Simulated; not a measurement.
**MnNi3: how the settings move a single-point run**

Question: which choices in the input matter for MnNi3?

Method: reference: DFT, PBE, PAW with the program's default frozen-core files, scalar-relativistic.

### 1 The system as given

Symmetry: Pm-3m, No. 221, cubic system. Conventional cell: a = 3.335 Å, b = 3.335 Å, c = 3.335 Å, α = 90.00°, β = 90.00°, γ = 90.00°. Mn (site symmetry m-3m) has 12 Ni at 2.36 Å as nearest neighbours. Around Ni (site symmetry 4/mmm) lie 4 Mn at 2.36 Å and 8 Ni at 2.36 Å.

Coordinates:

```xyz
4
Lattice="3.3354 0.0000 0.0000 0.0000 3.3354 0.0000 0.0000 0.0000 3.3354" Properties=species:S:1:pos:R:3 pbc="T T T"
Mn    0.0000    0.0000    0.0000
Ni    0.0000    1.6677    1.6677
Ni    1.6677    0.0000    1.6677
Ni    1.6677    1.6677    0.0000
```

### 2 Baseline

Input file input.yaml:

```yaml
crystal:
  lattice:
    - [3.3354457358, 0.0, 0.0]
    - [0.0, 3.3354457358, 0.0]
    - [0.0, 0.0, 3.3354457358]
  atoms:
    - { symbol: Mn, position: [0.0, 0.0, 0.0] }
    - { symbol: Ni, position: [0.0, 0.5, 0.5] }
    - { symbol: Ni, position: [0.5, 0.0, 0.5] }
    - { symbol: Ni, position: [0.5, 0.5, 0.0] }
kpoints:
  mp_grid: { grid: [8, 8, 8] }
scf:
  occupations: { method: fermi_dirac, width: 0.03 }
  lower_state_search: "off"
hamiltonian:
  xc: pbe
  pseudopotentials: { kind: paw }
output:
  forces: true
  stress: true
  eigenvalues: true
  write_density: true
  write_potential: true
  elf: true
  volumetric_format: npy
```

On the command line:

```bash
dft run input.yaml --threads 2 --pin off --max-ram 6144MiB --backend cpu --events-out ev --progress --plain --runs-dir out
```

### 3 Changing settings: xc lda

Edit input.yaml of step 2 so:

```diff
@@ -16,3 +16,3 @@
 hamiltonian:
-  xc: pbe
+  xc: lda
   pseudopotentials: { kind: paw }
```

**Question.** What will these runs give? Wanted: for each run, ending; energy change; pressure; gap; force.

The runs gave:

| run | ending | energy change | pressure (GPa) | gap (eV) | force (eV/Å) | cycles | time |
| --- | --- | --- | --- | --- | --- | --- | --- |
| reference | converged | - | 48.3 | 0.00 | 0.00 | 7 | 1.3 s |
| 1: xc lda | converged | not comparable | 25.2 | 0.00 | 0.00 | 7 | 1.2 s |

Residual by cycle in the longest SCF loop of each run; runs are numbered as in the table. The quantity is the density residual dr2, in eV.

```
cycle  reference    run 1
    1     0.0708   0.0998
    2       0.02   0.0226
    3     6.9e-4  0.00474
    4     8.3e-5   1.2e-4
    5     1.0e-5   6.7e-6
    6     2.1e-6   1.0e-6
    7     9.0e-8   5.1e-8
```

**Reading.** Total energies don't compare across a change of functional; the pressure goes from 48.3 to 25.2 GPa. At this fixed cell a lower pressure means that this functional prefers a smaller volume than the reference. The structure is not at rest: the sound run finds 48 GPa, so these are no properties of the relaxed crystal. The reference leaves spin out although Mn and Ni can carry a moment, so its state need not be the lowest.

No run allows spin polarisation, though the cell holds Mn, Ni.

Of two timed runs behind this (inputs of 4 atoms), the shorter needed 1.2 s of wall time and the longer 1.3 s, on 2 threads of Intel Xeon 6975P-C (Granite Rapids). The hosts were shared, so the times are rough. The program was a development build.
